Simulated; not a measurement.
Calculated with an electronic-structure code: CdNi3N, settings compared

Launch command:

```bash
dft run input.yaml --threads 1 --pin off --max-ram 2560MiB --backend cpu --events-out ev --progress --plain --runs-dir out
```

The input file (plane waves):

```yaml
crystal:
  lattice:
    - [3.819685, 0.0, 0.0]
    - [0.0, 3.819685, 0.0]
    - [0.0, 0.0, 3.819685]
  atoms:
    - { symbol: Cd, position: [0.0, 0.0, 0.0] }
    - { symbol: Ni, position: [0.0, 0.5, 0.5] }
    - { symbol: Ni, position: [0.5, 0.0, 0.5] }
    - { symbol: Ni, position: [0.5, 0.5, 0.0] }
    - { symbol: "N", position: [0.5, 0.5, 0.5] }
  symmetry: { tolerance: 0.0003 }
kpoints:
  mp_grid: { grid: [5, 5, 5], shift: [0, 0, 0] }
magnetization:
  spin_polarized: false
scf:
  occupations: { method: fermi_dirac }
hamiltonian:
  pseudopotentials: { kind: paw }
  xc: pbe
basis:
  ecutwfc: 420
output:
  forces: true
  stress: true
  eigenvalues: true
relax:
  max_steps: 40
  cell: {}
```

Origin of the cell: a database entry, scaled a little.

The smearing width isn't typed, so it takes its default of 0.1 eV.

Output of this run (shortened):

```
Pseudopotentials: kind: paw
Pseudopotential: Cd, paw, valence charge 20, recommended cutoff 420 eV (normal), Cd.paw
Pseudopotential: Ni, paw, valence charge 18, recommended cutoff 420 eV (normal), Ni.paw
Pseudopotential: N, paw, valence charge 5, recommended cutoff 420 eV (normal), N.paw
Functional definition: PBE
  exchange = pbe_x(kappa = kappa, mu = beta*pi^2/3)
  correlation = pbe_c(beta = beta)
Crystal: 5 atoms, lattice volume = 55.729 Å³
Basis set: ecut = 420 eV, 1045 PW (Γ), exchange–correlation on 54×54×54 points (8 copies of the dense FFT grid, shifted against one another)
Bands: 48, of which v1, the nominal top of the filled ones, is band 40 counted from 1 (39 counted from 0)
Symmetry: 48 space group operations
Space group: Pm-3m (ITA 221), of the structure as read, at distance tolerance 1.1e-3 Å
[… 7 lines left out …]
Initial density: superposition of atomic densities (neutral atoms: chi_scale 0, normalization atom), corrected by the library's trained network
Functional: x = pbe(κ = 0.804, μ = 0.219515), c = pbe(β = 0.066725)
SCF iter   1: F=—  HF=-26157.930681 eV  Δρ=3.66e-3  dr2=6.72e-3  defer=4
SCF iter   2: F=—  HF=-26157.930221 eV  Δρ=1.89e-3  dr2=2.33e-3  defer=6
SCF iter   3: F=—  HF=-26157.929866 eV  Δρ=6.60e-4  dr2=1.81e-4  defer=6
SCF iter   4: F=—  HF=-26157.929813 eV  Δρ=2.17e-4  dr2=3.91e-5  defer=6
SCF iter   5: F=—  HF=-26157.929908 eV  Δρ=8.72e-5  dr2=4.18e-6  defer=6
SCF iter   6: F=—  HF=-26157.929907 eV  Δρ=2.08e-5  dr2=2.94e-7  defer=6
SCF iter   7: F=-26157.929907 eV  HF=-26157.929907 eV  Δρ=9.80e-6  dr2=2.90e-8
relax step   1: F+E_penalty+E_count = -26157.929907 eV  Δ(F+E_penalty+E_count) = +0.000e0 eV  max|allowed force component| = 0.0 eV/Å  Δτ_max = 0.0000 Å  P = +5.801 GPa  Ω = 55.729 Å³  (7 SCF […]
relax step   2: F+E_penalty+E_count = -26157.952607 eV  Δ(F+E_penalty+E_count) = -2.270e-2 eV  max|allowed force component| = 0.0 eV/Å  Δτ_max = 0.0000 Å  P = +2.347 GPa  Ω = 56.689 Å³  energ […]
relax step   3: F+E_penalty+E_count = -26157.956664 eV  Δ(F+E_penalty+E_count) = -4.057e-3 eV  max|allowed force component| = 0.0 eV/Å  Δτ_max = 0.0000 Å  P = +0.119 GPa  Ω = 57.359 Å³  energ […]
relax step   4: F+E_penalty+E_count = -26157.956621 eV  Δ(F+E_penalty+E_count) = +4.283e-5 eV  max|allowed force component| = 0.0 eV/Å  Δτ_max = 0.0000 Å  P = +0.003 GPa  Ω = 57.396 Å³  energ […]
relax step   5: F+E_penalty+E_count = -26157.959479 eV  Δ(F+E_penalty+E_count) = -2.858e-3 eV  max|allowed force component| = 0.0 eV/Å  Δτ_max = 0.0000 Å  P = +0.045 GPa  Ω = 57.396 Å³  stress off target by 4.47e-2 GPa […]
SCF 5 converged in 7 iterations: F = -26157.959479 eV  dr2 = 1.10e-11
basis re-selected at this cell: Δ(F+E_penalty+E_count) = -2.858e-3 eV, ΔP = +0.042 GPa vs the last step (what re-selecting the basis moved, of the pressure what is left beyond the Pulay corre […]
SCF converged after 7 iterations
Free energy (F): -26157.959479 eV
Harris-Foulkes:  -26157.959479 eV  (|F-HF|=2.18e-11)
Internal energy: -26157.849407 eV  (E = F + TS)
E sigma→0 (E₀):  -26157.904443 eV
Entropy (-TS):   -0.110072 eV (-22.014 meV/atom)
Fermi energy:    17.279584 eV
--- Per-component energies (eV) ---
  E_band       = -1198.442603
  E_kinetic    = 1485.513413
  E_local      = -13668.492871  (includes V_loc(G=0)·N_el)
  E_nonlocal   = 2000.583759
  E_hartree    = 5882.649795
  E_xc         = -490.661576
  E_vxc        = -625.549829  (∫ρ·V_xc dr)
  E_paw        = -9110.941211  (= ΣΔE_a)
  E_vpaw       = -2155.798236  (= ΣTr[D̂ρ^β])
  E_aug_tail   = 0.001684  (compensation charges beyond the density's cutoff)
  E_ewald      = -12256.502399
  E_smearing   = -0.110072  (= −TS)
  Σ components = -26157.959479   (vs F -26157.959479, Δ=0.00e0)
--- Forces (eV/Å), atoms counted from 1 ---
  atom   1  Cd    -0.000000    -0.000000     0.000000
  atom   2  Ni     0.000000     0.000000    -0.000000
  atom   3  Ni    -0.000000     0.000000     0.000000
  atom   4  Ni     0.000000     0.000000    -0.000000
  atom   5  N     -0.000000     0.000000    -0.000000
  max |Σ_I F_I| component: 0.0 eV/Å
--- Stress (GPa, compression-positive) ---
        0.044710      -0.000000      -0.000000
       -0.000000       0.044710       0.000000
       -0.000000       0.000000       0.044710
  P = ⅓ Tr σ = 0.0447 GPa (0.447 kbar)
--- Relaxed structure (4 steps of the walk, 4 accepted, 1 SCFs on fresh bases) ---
  F+E_penalty+E_count = -26157.959479 eV   max|allowed force component| = 0.0 eV/Å   (the final SCF, on the basis selected at the relaxed cell)
  cell:  # Å, volume = 57.3958 Å³
    - [3.857389, 0.0, 0.0]
    - [0.0, 3.857389, 0.0]
    - [0.0, 0.0, 3.857389]
  atoms:
    - { symbol: Cd, position: [0.0, 0.0, 0.0] }
    - { symbol: Ni, position: [0.0, 0.5, 0.5] }
    - { symbol: Ni, position: [0.5, 0.0, 0.5] }
    - { symbol: Ni, position: [0.5, 0.5, 0.0] }
    - { symbol: N, position: [0.5, 0.5, 0.5] }
```

The same input was run again with these changes:

1. `relax.f_tol` default → 0.02; `relax.max_displacement` default → 0.05
2. `scf.convergence.dr2_threshold` default → 1.0e-05; `kpoints.mp_grid.shift` [0, 0, 0] → [0.5, 0.5, 0.5]
3. `hamiltonian.hubbard` default → { sites: [{ species: Ni, l: d, u_eff: 2.0 }], double_counting: amf }
4. `scf.mixing.preconditioner` default → none; `scf.occupations.method` fermi_dirac → tetrahedron_uncorrected

```tsv
run	end	SCF iterations	volume (Å³/atom)	max force component (eV/Å)	moment (μB)	ΔE(σ→0) (meV/atom)
base	converged	32	11.48	0.000	–	0
1	converged	31	11.48	0.000	–	0.00
2	converged	30	11.48	0.000	–	-0.95
3	converged	35	11.48	0.000	–	–
4	converged	32	11.48	0.000	–	9.96
```

Energies are compared only where functional, datasets, charge and starting cell are the same.

Caveats of the base run: no spin polarisation, so a magnetic state may lie lower; the k mesh is coarse if the cell is a metal; the relaxation held the start's symmetry, so the end may be a saddle point.

Run 2: the SCF threshold is loose for forces.
Run 4: forces and stress under tetrahedra may miss the slope of the energy.

Time of the base run: 9 s on 1 thread of Arm Neoverse V2 (shared host), peak memory 0.34 GiB, from the program's own first density.
